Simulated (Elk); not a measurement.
Doping RbMnF₃ through the nuclear charge of Mn

Fractional nuclear charges stand for the mean of neighbouring elements (the virtual-crystal approximation); no such atom exists.

The cell is held:

```
cell (Å)
  4.2325 0.0000 0.0000
  0.0000 4.2325 0.0000
  0.0000 0.0000 4.2325
atom  nuclear charge  fractional position
  1  37.00  0.0000 0.0000 0.0000
  2  25.00  0.5000 0.5000 0.5000
  3  9.00  0.5000 0.0000 0.5000
  4  9.00  0.5000 0.5000 0.0000
  5  9.00  0.0000 0.5000 0.5000
```

The cell is Materials Project entry mp-558749, used as a structure alone.

Computed with Elk 11.2.3 (with local patches); functional LDA, scalar-relativistic. Settings: a Γ-centred 6×6×6 k mesh, Fermi–Dirac smearing of 0.054 eV, R·Kmax = 7.5, lmax = 8, sphere radii Rb 2.24, Mn 2.07, F 1.72 bohr, spin-polarised from start moments Mn2 up. Methods: all-electron APW+lo with Dirac cores.

Antiferromagnetic order, which Cr and Mn prefer near zero pressure, wasn't tried. Other magnetic orders may lie lower. Elk's basis wasn't converged run by run; on seven test crystals its gaps without spin–orbit coupling lay within 0.04 eV of a second all-electron code.

Atom 2 changes charge, and the electrons follow. A fractional atom takes the basis of the next heavier element. The Rb 3d5/2 level counts as depth below the Fermi level (valence top where gapped). N(EF) comes from the interpolated density of states, gaps from the mesh and a band path.

```json
{"charges": "24.50 (Cr–Mn)", "gap (eV)": "0.00", "N(EF), interpolated DOS (states/eV/atom)": "0.20", "sphere electrons − Z, atom 2": "-2.085", "interstitial electrons": "5.905", "moment (μB/cell)": "4.50", "Rb 3d5/2 (eV)": "98.59"}
{"charges": "24.60 (Cr–Mn)", "gap (eV)": "0.00", "N(EF), interpolated DOS (states/eV/atom)": "0.20", "sphere electrons − Z, atom 2": "-2.083", "interstitial electrons": "5.901", "moment (μB/cell)": "4.60", "Rb 3d5/2 (eV)": "98.48"}
{"charges": "25.00 (Mn)", "gap (eV)": "?", "N(EF), interpolated DOS (states/eV/atom)": "0", "sphere electrons − Z, atom 2": "-2.081", "interstitial electrons": "5.885", "moment (μB/cell)": "5.00", "Rb 3d5/2 (eV)": "98.19"}
{"charges": "25.05 (Mn–Fe)", "gap (eV)": "0.00", "N(EF), interpolated DOS (states/eV/atom)": "0.20", "sphere electrons − Z, atom 2": "-2.080", "interstitial electrons": "5.886", "moment (μB/cell)": "4.95", "Rb 3d5/2 (eV)": "99.30"}
{"charges": "25.20 (Mn–Fe)", "gap (eV)": "0.00", "N(EF), interpolated DOS (states/eV/atom)": "0.38", "sphere electrons − Z, atom 2": "-2.074", "interstitial electrons": "5.889", "moment (μB/cell)": "4.80", "Rb 3d5/2 (eV)": "99.15"}
{"charges": "host + 0.20 e on a uniform background", "gap (eV)": "0.00", "N(EF), interpolated DOS (states/eV/atom)": "0.34", "sphere electrons − Z, atom 2": "-2.001", "interstitial electrons": "5.977", "moment (μB/cell)": "4.85", "Rb 3d5/2 (eV)": "100.23"}
```

Problem. What belongs in the row "25.00 (Mn)", column "gap (eV)"?

Solution. 1.21.

Run times: 6 timed runs behind this (inputs of 5 atoms) took 2.8 to 3.3 min of wall time each (median 2.9 min), on 2 threads of Arm Neoverse N1. Launch command: `OMP_NUM_THREADS=2 elk`. The machines were shared, so the times are rough.
